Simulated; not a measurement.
Structures of PbSe: which is lowest?

Plane-wave DFT with scalar-relativistic PAW potentials, cutoff 420 eV, Γ-centred meshes chosen by cell and gap, Gaussian smearing with energies taken to zero width. Every cell was relaxed (cell and atoms) in a run of its own, within the symmetry of its start. Functional: PBE.

Relaxed structures (starts from databases or built by putting these elements on another compound's sites):
A. C2/m, 4 atoms in the computed cell, a = 6.234 Å, b = 6.234 Å, c = 11.658 Å, β = 95.6°; sites (symmetry × multiplicity) Pb m × 4, Se m × 4; start: built
B. I4/mmm, 8 atoms in the computed cell, a = 4.391 Å, c = 6.235 Å; sites (symmetry × multiplicity) Pb 4/mmm × 2, Se 4/mmm × 2; start: database
C. Fm-3m, 8 atoms in the computed cell, a = 6.218 Å; sites (symmetry × multiplicity) Pb m-3m × 4, Se m-3m × 4; start: database
D. Cmcm, 4 atoms in the computed cell, a = 4.336 Å, b = 12.428 Å, c = 4.484 Å; sites (symmetry × multiplicity) Pb m2m × 4, Se m2m × 4; start: database

Problem. Rank them by energy. Could pressure change the order?

Solution.
| structure | group | E − E(lowest) (meV/atom) | V (Å³/atom) | gap on mesh (eV) |
| --- | --- | --- | --- | --- |
| C | Fm-3m | 0.0 | 30.05 | 0.43 |
| B | I4/mmm | 2.0 | 30.06 | 0.43 |
| D | Cmcm | 48 | 30.20 | 1.12 |
| A | C2/m | 73 | 56.36 | 1.68 |

C and B are level within the 2 meV/atom that separate runs leave open. The two lowest differ in volume by under 3 %, too little for a first-order estimate of what pressure does to that pair (other pairs aren't weighed here). Other structures may lie lower than all of these, and vibrations aren't counted.

Spin-orbit coupling is left out, which matters for the bands of heavy elements. For Tl, Pb and Bi spin-orbit coupling shifts energies too.

Time and hardware: 4 timed runs behind this (PBE cell relaxation; inputs of 4 to 8 atoms) took 44 s to 2.3 min of wall time each, on 1 to 4 threads of AMD EPYC 7R43 (Zen 3) or Arm Neoverse V2 (where recorded). Some hosts were shared, and the program was a development build.
